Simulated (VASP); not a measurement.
A run of VASP 6.6.1 is set up as follows.

Contents of INCAR:

```
SYSTEM = Si7Ge
ALGO     = Normal         ! electronic algorithm
EDIFF    = 1E-6           ! SCF threshold, eV
ENCUT    = 520            ! plane-wave cutoff, eV
GGA      = PE             ! functional
ISIF     = 2              ! what is computed and relaxed
ISMEAR   = 0              ! smearing method
ISYM     = 0            
LASPH    = .True.         ! aspherical terms in the spheres
LCHARG   = .False.        ! write CHGCAR
LREAL    = Auto         
LWAVE    = .False.        ! write WAVECAR
NBANDS   = 56             ! bands
NELM     = 100            ! most SCF steps
PREC     = Accurate       ! precision mode
SIGMA    = 0.1            ! smearing width, eV
```

File KPOINTS:

```
Automatic mesh
0
Gamma
  2 2 2
  0.5 0.5 0.5
```

The input POSCAR:

```
Si7Ge
1.0
   -5.4653950700      5.4653950700      0.0000000000
    0.0000000000      5.4653950700     -5.4653950700
   -5.4653950700      0.0000000000     -5.4653950700
Si Ge
14 2
Direct
    0.6263076050      0.6263076050      0.1210771850
    0.1263076050      0.1263076050      0.6210771850
    0.0000000000      0.5000000000      0.0000000000
    0.5000000000      0.0000000000      0.5000000000
    0.5000000000      0.0000000000      0.0000000000
    0.0000000000      0.5000000000      0.5000000000
    0.5000000000      0.5000000000      0.0000000000
    0.0000000000      0.0000000000      0.5000000000
    0.6263076050      0.6263076050      0.6263076050
    0.1263076050      0.1263076050      0.1263076050
    0.6263076050      0.1210771850      0.6263076050
    0.1263076050      0.6210771850      0.1263076050
    0.1210771850      0.6263076050      0.6263076050
    0.6210771850      0.1263076050      0.1263076050
    0.5000000000      0.5000000000      0.5000000000
    0.0000000000      0.0000000000      0.0000000000
```

Potentials or basis: VASP PAW PBE potentials, release 64 (Si, Ge_d).

Launch:

```sh
$ cat potpaw_PBE.64/Si/POTCAR potpaw_PBE.64/Ge_d/POTCAR > POTCAR
$ mpirun -np 1 vasp_std > vasp.out
```

**Question.** Predict the largest force.

**Answer.** 0.046 eV/Å.

**Question.** Predict the pressure.

**Answer.** 1.6 GPa.

**Question.** Estimate the band gap on the k mesh.

**Answer.** 1.04 eV.

Forces on the atoms (eV/Å):
```
Si   0.027  0.027  0.027
Si   0.027  0.027  0.027
Si   0.000  0.000  0.000
Si   0.000  0.000  0.000
Si   0.000  0.000  0.000
Si   0.000  0.000  0.000
Si   0.000  0.000  0.000
Si   0.000  0.000  0.000
Si  -0.027  0.027 -0.027
Si  -0.027  0.027 -0.027
Si  -0.027 -0.027  0.027
Si  -0.027 -0.027  0.027
Si   0.027 -0.027 -0.027
Si   0.027 -0.027 -0.027
Ge   0.000  0.000  0.000
Ge   0.000  0.000  0.000
```

A k mesh can miss the band edges.

Cost: the PBE single point behind this (16 atoms in its input) took 4.6 min of wall time on one MPI rank of Intel Xeon Platinum 8488C (Sapphire Rapids). The host was shared, so the time is rough.
